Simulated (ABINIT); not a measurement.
Crystal: Li2S.

```
CELL_PARAMETERS angstrom
0.00000 2.84450 2.84450
2.84450 0.00000 2.84450
2.84450 2.84450 0.00000
ATOMIC_POSITIONS crystal
S 0.00000 0.00000 0.00000
Li 0.75000 0.75000 0.75000
Li 0.25000 0.25000 0.25000
```

Base run:

```yaml
Program: ABINIT 10.8.3 (patched build)
Functional: PBEsol
Potentials_or_basis: PseudoDojo NC SR PBEsol v0.4.1 standard
Cutoff: 898 eV
k_mesh: 6 × 6 × 6
Occupations: fermi-dirac, width 0.05 eV
Spin: no spin polarisation
```

Its results: band gap on the k mesh 3.22 eV, indirect (least direct gap 4.12 eV).

Question: The run is repeated on the same cell with these changes: functional from PBEsol to PBE; potentials or basis from PseudoDojo NC SR PBEsol v0.4.1 standard to PseudoDojo NC SR PBE v0.4.1 standard; cutoff from 898 eV to 816 eV. What comes out?

Answer: Band gap on the k mesh 3.39 eV, indirect (least direct gap 4.29 eV).

A k mesh can miss the band edges.

Wall times with 3 atoms in the input: PBE single point, 9.3 s; PBEsol single point, 10 s. They ran on one thread of Arm Neoverse V2. Launch command: `abinit run.abi > log 2>&1`. Each time covers all that its run computed. The hosts were shared with other jobs.
